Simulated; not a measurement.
Task: a reaction energy of EuHfO3 from EuO and HfO2, with the DFT code, driven from Python. Give the script and its output. Level of theory (first run): r2SCAN, PAW, cutoff 380 eV, 6×6×6 k-points, cold smearing of 0.05 eV, collinear spin.

`run_reaction.py`:
```python
'''Reaction energy of EuHfO3 from EuO and HfO2, after relaxing atoms and volume at fixed cell shape.'''

from collections import Counter
import warnings

import dft as az
from ase import Atoms
import numpy as np

POLARISED = {'EuHfO3 Pm-3m', 'EuO Fm-3m'}

ELEMENTS = {'-'}


def run_phase(name, crystal):
    calc = (
        crystal.calculation()
        .functional('r2scan')
        .basis(380, density_ratio=6)
        .accuracy('medium')
        .mixing('anderson')
        .kpoints(spacing=0.3)
        .occupations('cold', width=0.05)
        .stress()
    )
    if 'Eu' in crystal.species() and name not in ELEMENTS:
        calc = calc.hubbard('Eu', 'f', u_eff=5.0)
    if name in POLARISED:
        calc = calc.spin('collinear')
    calc = calc.relax(force_tolerance=0.02, fix_cell=['shape'])
    return calc.run()


def counts(outcome):
    return Counter(site.symbol for site in outcome.lattice.sites)


def volume_per_atom(outcome):
    return abs(np.linalg.det(outcome.lattice.cell_ang)) / len(outcome.lattice.sites)

warnings.simplefilter('ignore', az.DeckWarning)

phases = {}
euhfo3_pm_3m = (
    az.Lattice.from_parameters(4.097687, 4.097687, 4.097687, alpha=90.0, beta=90.0, gamma=90.0)
    .atom('Eu', (0.5, 0.5, 0.5))
    .atom('Hf', (0.0, 0.0, 0.0))
    .atom('O', (0.5, 0.0, 0.0))
    .atom('O', (0.0, 0.5, 0.0))
    .atom('O', (0.0, 0.0, 0.5))
    .moments(Eu=7.0)
)
phases['EuHfO3 Pm-3m'] = euhfo3_pm_3m
atoms = Atoms(
    ['Eu', 'O'],
    scaled_positions=[
        (0.0, 0.0, 0.0),
        (0.5, 0.5, 0.5),
    ],
    cell=[
        (0.0, 2.57195, 2.57195),
        (2.57195, 0.0, 2.57195),
        (2.57195, 2.57195, 0.0),
    ],
    pbc=True,
)
atoms.set_initial_magnetic_moments([7.0, 0.0])
euo_fm_3m = az.Crystal.from_ase(atoms)
phases['EuO Fm-3m'] = euo_fm_3m
hfo2_fm_3m = (
    az.Lattice.fcc(5.115)
    .space_group(225)
    .atom('Hf', (0.0, 0.0, 0.0))
    .atom('O', (0.25, 0.75, 0.75))
    .primitive()
)
phases['HfO2 Fm-3m'] = hfo2_fm_3m

done = {}
for name, crystal in phases.items():
    done[name] = run_phase(name, crystal)
    print(f'{name}: {done[name].report["energy_sigma0_ev"]:.4f} eV, {len(done[name].lattice.sites)} atoms')

# cells of each reactant that make one cell of the product
elements = sorted(counts(done['EuHfO3 Pm-3m']))
matrix = np.array([[counts(done[name])[e] for name in ('EuO Fm-3m', 'HfO2 Fm-3m')] for e in elements], float)
x = np.linalg.lstsq(matrix, [counts(done['EuHfO3 Pm-3m'])[e] for e in elements], rcond=None)[0]
energy = done['EuHfO3 Pm-3m'].report['energy_sigma0_ev'] - sum(k * done[name].report['energy_sigma0_ev'] for k, name in zip(x, ('EuO Fm-3m', 'HfO2 Fm-3m')))
n = len(done['EuHfO3 Pm-3m'].lattice.sites)
before = sum(k * len(done[name].lattice.sites) * volume_per_atom(done[name]) for k, name in zip(x, ('EuO Fm-3m', 'HfO2 Fm-3m'))) / n
print(f'{x[0]:.3f} cells of EuO Fm-3m + {x[1]:.3f} cells of HfO2 Fm-3m -> 1 cell of EuHfO3 Pm-3m')
print(f'reaction energy {1000 * energy / n:+.1f} meV/atom ({96.4853 * energy / n:+.2f} kJ per mole of atoms)')
print(f'volume per atom {before:.3f} -> {volume_per_atom(done["EuHfO3 Pm-3m"]):.3f} A^3')
```

Running `python run_reaction.py` prints:
```text
EuHfO3 Pm-3m: -26228.8312 eV, 5 atoms
EuO Fm-3m: -9351.8668 eV, 2 atoms
HfO2 Fm-3m: -16876.1356 eV, 3 atoms
1.000 cells of EuO Fm-3m + 1.000 cells of HfO2 Fm-3m -> 1 cell of EuHfO3 Pm-3m
reaction energy -165.8 meV/atom (-15.99 kJ per mole of atoms)
volume per atom 13.232 -> 13.951 A^3
```

The reaction energy is -165.8 meV an atom, so the product lies below the reactants. The volume per atom goes from 13.232 to 13.951 Å³ (+5.4 %).

The settings weren't tested for convergence. The cutoff lies under the one recommended for these potentials. Open f shells: with a Hubbard U, without spin-orbit coupling; the state reached hangs on the start and needn't be the lowest. U, its shell and the double counting are chosen to explore, and aren't derived for this compound. Atoms and volume are relaxed with the cell's shape held, which in cells of lower than cubic symmetry can hide stresses and shift volumes. The cells come from databases of deposited and of computed structures, and not all need be stable phases. The reactants and the product are the structures named, not necessarily the lowest of each compound, so sign and change of volume hang on that choice. Magnetic phases start from parallel moments and may not end in their lowest magnetic state. A semilocal functional's error on such energies is often 0.05 to 0.1 eV an atom, and 0.1 to 0.3 eV against gases such as O2 or F2. The script silences the warnings on its input, which a real study should read. Run time: 2.8 min on 1 thread of Arm Neoverse V2, on a shared host, peak memory 0.78 GiB.
